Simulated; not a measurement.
A relaxation computed with an electronic-structure code, from input to last step.

```yaml
crystal:
  lattice:
    - [2.8359780723, 0.0, 0.0]
    - [0.0, 4.86829398, 0.0]
    - [0.0, 0.0, 5.7730494134]
  atoms:
    - { symbol: Li, position: [0.0, 0.0, 0.1223684195] }
    - { symbol: Li, position: [0.5, 0.5, 0.8776315805] }
    - { symbol: Mn, position: [0.0, 0.0, 0.6354025487], spin: 3.44 }
    - { symbol: Mn, position: [0.5, 0.5, 0.3645974513], spin: 3.44 }
    - { symbol: O, position: [0.0, 0.5, 0.1393865543] }
    - { symbol: O, position: [0.5, 0.0, 0.8606134457] }
    - { symbol: O, position: [0.0, 0.5, 0.5998848446], spin: 0.17 }
    - { symbol: O, position: [0.5, 0.0, 0.4001151554], spin: 0.17 }
basis:
  ecutwfc: 420
kpoints:
  mp_grid: { grid: [12, 8, 6] }
hamiltonian:
  xc: pbe
scf:
  occupations: { method: gaussian, width: 0.01 }
output:
  forces: true
  stress: true
  eigenvalues: true
  populations: true
magnetization:
  spin_polarized: true
relax:
  adjacent_minimum: "off"
  f_tol: 0.01
  max_steps: 30
  cell: { stress_tol: 0.1, fix: [volume] }
```

```bash
dft run input.yaml --threads 2 --pin off --max-ram 5120MiB --backend cpu --events-out ev --progress --plain --runs-dir out
```

Level of theory: DFT PBE, scalar-relativistic, plane waves, PAW.

The volume is held at 1.03 times that of the relaxed cell.

Of 9 frames 8 are shown, positions in Å and forces in eV/Å; the SCF threshold varies from step to step. Steps run on the plane waves of an earlier cell, with a Pulay correction in the pressure. The basis is chosen afresh for the last frame, the zero of the energies, and at times for earlier ones too; energy and pressure step there, also at an unchanged geometry.

```xyz
8
Lattice="2.8360 0.0000 0.0000 0.0000 4.8683 0.0000 0.0000 0.0000 5.7730" Properties=species:S:1:pos:R:3:forces:R:3 pbc="T T T" step=1 free_energy_over_end_meV_per_atom=2.13 pressure_GPa=-4.28
Li    0.0000    0.0000    0.7064    0.0000    0.0000   -0.0039
Li    1.4180    2.4341    5.0666    0.0000    0.0000    0.0039
Mn    0.0000    0.0000    3.6682    0.0000    0.0000   -0.0033
Mn    1.4180    2.4341    2.1048    0.0000    0.0000    0.0033
O     0.0000    2.4341    0.8047    0.0000    0.0000    0.3060
O     1.4180    0.0000    4.9684    0.0000    0.0000   -0.3060
O     0.0000    2.4341    3.4632    0.0000    0.0000   -0.2776
O     1.4180    0.0000    2.3099    0.0000    0.0000    0.2776
8
Lattice="2.8271 0.0000 0.0000 0.0000 4.8806 0.0000 0.0000 0.0000 5.7765" Properties=species:S:1:pos:R:3:forces:R:3 pbc="T T T" step=2 free_energy_over_end_meV_per_atom=0.93 pressure_GPa=-3.39
Li    0.0000    0.0000    0.6976    0.0000    0.0000    0.0131
Li    1.4136    2.4403    5.0789    0.0000    0.0000   -0.0131
Mn    0.0000    0.0000    3.6607    0.0000    0.0000   -0.0162
Mn    1.4136    2.4403    2.1158    0.0000    0.0000    0.0162
O     0.0000    2.4403    0.8210    0.0000    0.0000    0.1233
O     1.4136    0.0000    4.9555    0.0000    0.0000   -0.1233
O     0.0000    2.4403    3.4677    0.0000    0.0000   -0.1673
O     1.4136    0.0000    2.3088    0.0000    0.0000    0.1673
8
Lattice="2.8175 0.0000 0.0000 0.0000 4.9060 0.0000 0.0000 0.0000 5.7663" Properties=species:S:1:pos:R:3:forces:R:3 pbc="T T T" step=3 free_energy_over_end_meV_per_atom=0.30 pressure_GPa=-2.23
Li    0.0000    0.0000    0.7054    0.0000    0.0000    0.0024
Li    1.4087    2.4530    5.0609    0.0000    0.0000   -0.0024
Mn    0.0000    0.0000    3.6596    0.0000    0.0000   -0.0296
Mn    1.4087    2.4530    2.1067    0.0000    0.0000    0.0296
O     0.0000    2.4530    0.8183    0.0000    0.0000   -0.0452
O     1.4087    0.0000    4.9480    0.0000    0.0000    0.0452
O     0.0000    2.4530    3.4468    0.0000    0.0000    0.0437
O     1.4087    0.0000    2.3195    0.0000    0.0000   -0.0437
8
Lattice="2.8170 0.0000 0.0000 0.0000 4.9139 0.0000 0.0000 0.0000 5.7579" Properties=species:S:1:pos:R:3:forces:R:3 pbc="T T T" step=4 free_energy_over_end_meV_per_atom=0.21 pressure_GPa=-2.19
Li    0.0000    0.0000    0.7021    0.0000    0.0000    0.0030
Li    1.4085    2.4570    5.0558    0.0000    0.0000   -0.0030
Mn    0.0000    0.0000    3.6504    0.0000    0.0000    0.0013
Mn    1.4085    2.4570    2.1074    0.0000    0.0000   -0.0013
O     0.0000    2.4570    0.8185    0.0000    0.0000   -0.0307
O     1.4085    0.0000    4.9394    0.0000    0.0000    0.0307
O     0.0000    2.4570    3.4466    0.0000    0.0000    0.0350
O     1.4085    0.0000    2.3113    0.0000    0.0000   -0.0350
8
Lattice="2.8140 0.0000 0.0000 0.0000 4.9325 0.0000 0.0000 0.0000 5.7425" Properties=species:S:1:pos:R:3:forces:R:3 pbc="T T T" step=5 free_energy_over_end_meV_per_atom=0.13 pressure_GPa=-2.10
Li    0.0000    0.0000    0.7005    0.0000    0.0000    0.0043
Li    1.4070    2.4663    5.0419    0.0000    0.0000   -0.0043
Mn    0.0000    0.0000    3.6396    0.0000    0.0000    0.0104
Mn    1.4070    2.4663    2.1029    0.0000    0.0000   -0.0104
O     0.0000    2.4663    0.8131    0.0000    0.0000    0.0049
O     1.4070    0.0000    4.9294    0.0000    0.0000   -0.0049
O     0.0000    2.4663    3.4427    0.0000    0.0000    0.0057
O     1.4070    0.0000    2.2998    0.0000    0.0000   -0.0057
8
Lattice="2.8134 0.0000 0.0000 0.0000 4.9343 0.0000 0.0000 0.0000 5.7416" Properties=species:S:1:pos:R:3:forces:R:3 pbc="T T T" step=6 free_energy_over_end_meV_per_atom=0.13 pressure_GPa=-2.08
Li    0.0000    0.0000    0.7016    0.0000    0.0000    0.0019
Li    1.4067    2.4671    5.0399    0.0000    0.0000   -0.0019
Mn    0.0000    0.0000    3.6394    0.0000    0.0000    0.0046
Mn    1.4067    2.4671    2.1021    0.0000    0.0000   -0.0046
O     0.0000    2.4671    0.8125    0.0000    0.0000    0.0035
O     1.4067    0.0000    4.9291    0.0000    0.0000   -0.0035
O     0.0000    2.4671    3.4423    0.0000    0.0000    0.0025
O     1.4067    0.0000    2.2992    0.0000    0.0000   -0.0025
8
Lattice="2.8134 0.0000 0.0000 0.0000 4.9343 0.0000 0.0000 0.0000 5.7416" Properties=species:S:1:pos:R:3:forces:R:3 pbc="T T T" step=7 free_energy_over_end_meV_per_atom=0.01 pressure_GPa=-2.06
Li    0.0000    0.0000    0.7016    0.0000    0.0000    0.0019
Li    1.4067    2.4671    5.0399    0.0000    0.0000   -0.0019
Mn    0.0000    0.0000    3.6394    0.0000    0.0000    0.0047
Mn    1.4067    2.4671    2.1021    0.0000    0.0000   -0.0047
O     0.0000    2.4671    0.8125    0.0000    0.0000    0.0035
O     1.4067    0.0000    4.9291    0.0000    0.0000   -0.0035
O     0.0000    2.4671    3.4423    0.0000    0.0000    0.0027
O     1.4067    0.0000    2.2992    0.0000    0.0000   -0.0027
8
Lattice="2.8115 0.0000 0.0000 0.0000 4.9426 0.0000 0.0000 0.0000 5.7357" Properties=species:S:1:pos:R:3:forces:R:3 pbc="T T T" step=9 free_energy_over_end_meV_per_atom=0.00 pressure_GPa=-1.95
Li    0.0000    0.0000    0.7023    0.0000    0.0000   -0.0007
Li    1.4058    2.4713    5.0334    0.0000    0.0000    0.0007
Mn    0.0000    0.0000    3.6355    0.0000    0.0000   -0.0013
Mn    1.4058    2.4713    2.1002    0.0000    0.0000    0.0013
O     0.0000    2.4713    0.8112    0.0000    0.0000   -0.0024
O     1.4058    0.0000    4.9245    0.0000    0.0000    0.0024
O     0.0000    2.4713    3.4405    0.0000    0.0000   -0.0003
O     1.4058    0.0000    2.2951    0.0000    0.0000    0.0003
```

It took 5.1 min on 2 threads of Arm Neoverse V1, with other jobs on the host, peak memory 0.87 GiB.

The state reached may not be the lowest one. The program reads another magnetic order as possibly lower. Moments started parallel, and an antiferromagnetic order may lie lower.